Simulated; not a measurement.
Crystal: GdPd3.

```xyz
4
Lattice="4.0800 0.0000 0.0000 0.0000 4.0800 0.0000 0.0000 0.0000 4.0800" Properties=species:S:1:pos:R:3 pbc="T T T"
Gd    0.0000    0.0000    0.0000
Pd    2.0400    2.0400    0.0000
Pd    2.0400    0.0000    2.0400
Pd    0.0000    2.0400    2.0400
```

* Program: an electronic-structure code
* Task: relaxation of cell and atoms
* Functional: r2SCAN
* Potentials or basis: built-in PAW
* Cutoff: 500 eV (not typed: the program's choice for these potentials)
* k mesh: 7 × 7 × 7
* Occupations: fermi-dirac, width 0.05 eV
* Spin: collinear spin, ferromagnetic start
* Starting moments: [7.0, 0.0, 0.0, 0.0] μB

At the start: volume 16.98 Å³/atom.

Task: How do energy, volume and symmetry change on relaxing?

Result: It ends after 4 steps and the volume is 17.40 Å³/atom (+2.5 %); space group Pm-3m (No. 221, to 0.05 Å); moment 7.07 μB per cell.

The path:
| step | energy change (eV) | largest force (eV/Å) | volume (Å³) |
| --- | --- | --- | --- |
| 1 | 0.0000 | 0.0000 | 67.92 |
| 2 | -0.0153 | 0.0000 | 69.72 |
| 3 | -0.0156 | 0.0000 | 69.59 |
| 4 | -0.0180 | 0.0000 | 69.59 |

Final structure:
```cif
data_structure
_symmetry_space_group_name_H-M 'P 1'
_symmetry_Int_Tables_number 1
_cell_length_a 4.1133
_cell_length_b 4.1133
_cell_length_c 4.1133
_cell_angle_alpha 90.000
_cell_angle_beta 90.000
_cell_angle_gamma 90.000
_cell_volume 69.59
loop_
_atom_site_label
_atom_site_type_symbol
_atom_site_fract_x
_atom_site_fract_y
_atom_site_fract_z
_atom_site_occupancy
Gd1 Gd 0.00000 0.00000 0.00000 1
Pd1 Pd 0.50000 0.50000 0.00000 1
Pd2 Pd 0.50000 0.00000 0.50000 1
Pd3 Pd 0.00000 0.50000 0.50000 1
```

Caveat: the magnetic or orbital state may not be the lowest; the plane-wave basis is chosen anew once the cell has moved, so the energies of steps on either side of that aren't comparable; without U or exact exchange the f levels are misplaced, which can shift volumes; the PAW data sets come from PBE, with cores solved anew for the run's functional, which leaves a small shift of forces and pressure.

Cost: the r2SCAN cell relaxation behind this (4 atoms in its input) took 62 s on 2 threads of Arm Neoverse V1, with a peak memory of 0.58 GiB. The command was `dft run input.yaml --threads 2 --pin off --max-ram 5120MiB --backend cpu --events-out ev --progress --plain --runs-dir out`. The host was shared, so the time is rough. The program was a development build.
